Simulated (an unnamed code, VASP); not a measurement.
## MgO2 in VASP and in the unnamed code

The input INCAR:

```
SYSTEM = MgO2
PREC     = Accurate       ! precision mode
ENCUT    = 520            ! plane-wave cutoff, eV
EDIFF    = 1E-7           ! SCF threshold, eV
ISMEAR   = -1             ! smearing method
SIGMA    = 0.05           ! smearing width, eV
LREAL    = .FALSE.        ! projectors in reciprocal space
LASPH    = .TRUE.         ! aspherical terms in the spheres
NELM     = 100            ! most SCF steps
ALGO     = Normal         ! electronic algorithm
ISIF     = 2              ! what is computed and relaxed
LWAVE    = .FALSE.        ! write WAVECAR
LCHARG   = .FALSE.        ! write CHGCAR
GGA      = RE             ! functional
NBANDS   = 40             ! bands
```

KPOINTS

```
regular mesh
0
G
  6 6 6
  0 0 0
```

Contents of POSCAR:

```
MgO2
1.0
    4.8286124700      0.0000000000      0.0000000000
    0.0000000000      4.8286124700      0.0000000000
    0.0000000000      0.0000000000      4.8286124700
Mg O
4 8
Direct
    0.0000000000      0.0000000000      0.0000000000
    0.5000000000      0.0000000000      0.5000000000
    0.5000000000      0.5000000000      0.0000000000
    0.0000000000      0.5000000000      0.5000000000
    0.5894244400      0.9105755600      0.0894244400
    0.9105755600      0.0894244400      0.5894244400
    0.0894244400      0.5894244400      0.9105755600
    0.4105755600      0.4105755600      0.4105755600
    0.5894244400      0.5894244400      0.5894244400
    0.9105755600      0.4105755600      0.0894244400
    0.0894244400      0.9105755600      0.4105755600
    0.4105755600      0.0894244400      0.9105755600
```

File KPOINTS_OPT:

```
path GXMGRX,MR
10
line-mode
reciprocal
 0.0000000000  0.0000000000  0.0000000000  G
 0.0000000000  0.5000000000  0.0000000000  X

 0.0000000000  0.5000000000  0.0000000000  X
 0.5000000000  0.5000000000  0.0000000000  M

 0.5000000000  0.5000000000  0.0000000000  M
 0.0000000000  0.0000000000  0.0000000000  G

 0.0000000000  0.0000000000  0.0000000000  G
 0.5000000000  0.5000000000  0.5000000000  R

 0.5000000000  0.5000000000  0.5000000000  R
 0.0000000000  0.5000000000  0.0000000000  X

 0.5000000000  0.5000000000  0.0000000000  M
 0.5000000000  0.5000000000  0.5000000000  R
```

File input.yaml:

```yaml
crystal:
  lattice:
    - [4.82861247, 0.0, 0.0]
    - [0.0, 4.82861247, 0.0]
    - [0.0, 0.0, 4.82861247]
  atoms:
    - { symbol: Mg, position: [0.0, 0.0, 0.0] }
    - { symbol: Mg, position: [0.5, 0.0, 0.5] }
    - { symbol: Mg, position: [0.5, 0.5, 0.0] }
    - { symbol: Mg, position: [0.0, 0.5, 0.5] }
    - { symbol: O, position: [0.58942444, 0.91057556, 0.08942444] }
    - { symbol: O, position: [0.91057556, 0.08942444, 0.58942444] }
    - { symbol: O, position: [0.08942444, 0.58942444, 0.91057556] }
    - { symbol: O, position: [0.41057556, 0.41057556, 0.41057556] }
    - { symbol: O, position: [0.58942444, 0.58942444, 0.58942444] }
    - { symbol: O, position: [0.91057556, 0.41057556, 0.08942444] }
    - { symbol: O, position: [0.08942444, 0.91057556, 0.41057556] }
    - { symbol: O, position: [0.41057556, 0.08942444, 0.91057556] }
hamiltonian:
  xc: revpbe
  pseudopotentials: { kind: paw }
kpoints:
  mp_grid: { grid: [6, 6, 6] }
  band_path:
    path:
      - [[0.0, 0.0, 0.0], [0.0, 0.5, 0.0], [0.5, 0.5, 0.0], [0.0, 0.0, 0.0], [0.5, 0.5, 0.5], [0.0, 0.5, 0.0]]
      - [[0.5, 0.5, 0.0], [0.5, 0.5, 0.5]]
    npoints: 10
scf:
  occupations: { method: fermi_dirac, width: 0.05 }
  n_extra_bands: 30
output:
  forces: true
  stress: true
  eigenvalues: true
  fatbands: false
```

The cell is a database's computed one.

Alike in both runs: task band structure; functional revPBE; k mesh 6 × 6 × 6; occupations fermi-dirac, width 0.05 eV; no spin polarisation.

```csv
,VASP,unnamed code
version,VASP 6.6.1,unnamed code
potentials or method,"VASP PAW PBE potentials, release 64 (Mg, O)",unnamed-code PAW
plane-wave cutoff (eV),520,420
valence electrons in the cell,56,88
```

VASP gave:

- gap on the k mesh at the Fermi level (eV): 4.03
- least direct gap on the mesh (eV): 4.15
- gap along the band path (eV): 4.01
- pressure (GPa): 9.0
- rms of the force components (eV/Å): 0.065

Question: Which values does the unnamed code return?

Answer: gap on the k mesh at the Fermi level (eV): 4.06; least direct gap on the mesh (eV): 4.18; gap along the band path (eV): 4.04; pressure (GPa): 9.5; rms of the force components (eV/Å): 0.010.

Atom by atom the forces differ by 0.074 eV/Å (rms over components). With one functional, cell and mesh, what is left measures potentials, basis and numerics. The two sets of potentials don't hold the same shells in valence.

Caveats: the PAW data sets were made with another functional, which shifts forces and pressure a little (VASP); the pressure holds a Pulay correction of +0.8 GPa for the finite cutoff (unnamed code); the PAW data sets come from PBE, with cores solved anew for the run's functional, which leaves a small shift of forces and pressure (unnamed code).

Time and hardware:

|  | VASP | unnamed code |
| --- | --- | --- |
| wall time | not given | 7.3 s |
| run on | 1 core | 4 threads |
| processor | AMD EPYC 7R43 (Zen 3) | AMD EPYC 7R43 (Zen 3) |
| launch command | `mpirun -np 1 vasp_std > vasp.out` | `dft run input.yaml --threads 4 --pin off --max-ram 11264MiB --backend cpu --events-out ev --progress --plain --runs-dir out` |

Each run was timed once on a host shared with other jobs, which can slow it. A run may also have computed things that aren't shown. The unnamed code was a development build. These times show the scale of the cost.
